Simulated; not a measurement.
The system is ZrC.

```xyz
4
Lattice="3.3915 0.0000 0.0000 -1.6957 2.9371 0.0000 0.0000 0.0000 5.2901" Properties=species:S:1:pos:R:3 pbc="T T T"
Zr    1.6957    0.9790    3.9675
Zr    0.0000    1.9581    1.3225
C     0.0000    0.0000    2.6450
C     0.0000    0.0000    0.0000
```

The cell comes from a database or a generator and needn't be the stable form of this composition.

Base run:

* Program: an electronic-structure code
* Functional: PBEsol
* Potentials or basis: all-electron LAPW, scalar-relativistic
* Cutoff: 235 eV (chosen from the basis error)
* Basis error allowed: 0.002 eV/atom
* k mesh: 9 × 9 × 5
* Occupations: fermi-dirac, width 0.05 eV
* Spin: no spin polarisation

Its results: pressure -7.8 GPa.

Question: The run is repeated on the same cell with these changes: functional from PBEsol to r2SCAN. What comes out?

Answer: Pressure -2.2 GPa.

Wall-clock times with 4 atoms in the input: PBEsol band structure, 12 s; r2SCAN band structure, 15 s. They ran on 2 threads of Arm Neoverse V2. Each time covers all that its run computed. The hosts were shared, so the times are rough. The program was a development build.
